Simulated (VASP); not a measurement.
Crystal: Ge2Pt.

```
CELL_PARAMETERS angstrom
5.77900 0.00000 0.00000
0.00000 6.19700 0.00000
0.00000 0.00000 2.91400
ATOMIC_POSITIONS crystal
Ge 0.17000 0.62500 0.00000
Ge 0.83000 0.37500 0.00000
Ge 0.33000 0.12500 0.50000
Ge 0.67000 0.87500 0.50000
Pt 0.00000 0.00000 0.00000
Pt 0.50000 0.50000 0.50000
```

| Item | Value |
| --- | --- |
| Program | VASP 6.6.1 |
| Task | relaxation of cell and atoms |
| Functional | PBE |
| Potentials or basis | VASP PAW PBE potentials, release 64 (Ge_d, Pt) |
| Cutoff | 520 eV |
| k mesh | 5 × 5 × 10 |
| Occupations | gaussian, width 0.1 eV |
| Spin | no spin polarisation |

At the start: pressure 6.6 GPa; volume 17.39 Å³/atom.

Q: Where does the relaxation end?

A: Over 12 steps the energy falls by 19.2 meV/atom and the volume is 18.29 Å³/atom (+5.2 %); space group Pnnm (No. 58, to 0.05 Å).

Step by step:
```
step  energy change (eV)  largest force (eV/Å)  pressure (GPa)  volume (Å³)
   1              0.0000                0.3529            6.57       104.36
   2              0.0245                0.2817           -6.06       115.49
   3             -0.1051                0.1006           -0.18       109.38
   4             -0.1052                0.1015           -0.06       109.28
   5             -0.1105                0.0671            0.13       109.29
   6             -0.1125                0.0699            0.28       109.30
   7             -0.1148                0.0291           -0.19       109.85
   8             -0.1149                0.0228           -0.29       109.97
   9             -0.1150                0.0311            0.19       109.63
  10             -0.1152                0.0168           -0.02       109.77
  11             -0.1153                0.0014            0.06       109.72
  12             -0.1153                0.0042            0.02       109.73
```

Final structure:
```cif
data_structure
_symmetry_space_group_name_H-M 'P 1'
_symmetry_Int_Tables_number 1
_cell_length_a 5.8026
_cell_length_b 6.2804
_cell_length_c 3.0111
_cell_angle_alpha 90.000
_cell_angle_beta 90.000
_cell_angle_gamma 90.000
_cell_volume 109.73
loop_
_atom_site_label
_atom_site_type_symbol
_atom_site_fract_x
_atom_site_fract_y
_atom_site_fract_z
_atom_site_occupancy
Ge1 Ge 0.16963 0.62801 0.00000 1
Ge2 Ge 0.83037 0.37199 0.00000 1
Ge3 Ge 0.33037 0.12801 0.50000 1
Ge4 Ge 0.66963 0.87199 0.50000 1
Pt1 Pt 0.00000 0.00000 0.00000 1
Pt2 Pt 0.50000 0.50000 0.50000 1
```

The PBE cell relaxation behind this (6 atoms in its input) took 11 min (wall time) on one MPI rank of Intel Xeon 6975P-C (Granite Rapids). Command: `mpirun -np 1 vasp_std > vasp.out`. The host was shared with other jobs, which can slow a run.
